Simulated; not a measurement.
## Structures of ScCl: which is lowest?

Plane-wave DFT with scalar-relativistic PAW potentials, cutoff 420 eV, Γ-centred meshes chosen by cell and gap, Gaussian smearing with energies taken to zero width. Every cell was relaxed (cell and atoms) in a run of its own, within the symmetry of its start. Functional: PBE.

Relaxed structures (starts from databases or built by putting these elements on another compound's sites):
A. R-3m, 4 atoms in the computed cell, a = 3.523 Å, c = 29.072 Å; sites (symmetry × multiplicity) Sc 3m × 6, Cl 3m × 6; start: database
B. Fm-3m, 2 atoms in the computed cell, a = 5.266 Å; sites (symmetry × multiplicity) Sc m-3m × 4, Cl m-3m × 4; start: built

Problem. Rank them by energy. Could pressure change the order?

Solution.
| structure | group | E − E(lowest) (meV/atom) | V (Å³/atom) | gap on mesh (eV) |
| --- | --- | --- | --- | --- |
| A | R-3m | 0.0 | 26.04 | 0.00 |
| B | Fm-3m | 517 | 18.26 | 0.00 |

A is lowest, 517 meV/atom under B. B is denser by 7.78 Å³/atom, so pressure favours it: ΔE/ΔV, with ΔE in eV and 1 eV/Å³ = 160.2 GPa, gives about 11 GPa for equal enthalpy if both cells were rigid, a rough figure since the two compress differently. Without a dispersion term the weakly bound lowest cell is too large, so ΔV and this pressure are artefacts in part: a slight pressure closes the gap between layers first. Other structures may lie lower than all of these, and vibrations aren't counted.

Cost: of two timed runs behind this (PBE cell relaxation; inputs of 2 to 4 atoms), the shorter took 22 s of wall time and the longer 3.2 min, on one thread of Arm Neoverse V1. Launch command: `dft run input.yaml --threads 1 --pin off --max-ram 2560MiB --backend cpu --events-out ev --progress --plain --runs-dir out`. The hosts were shared, so the times are rough. The program was a development build.
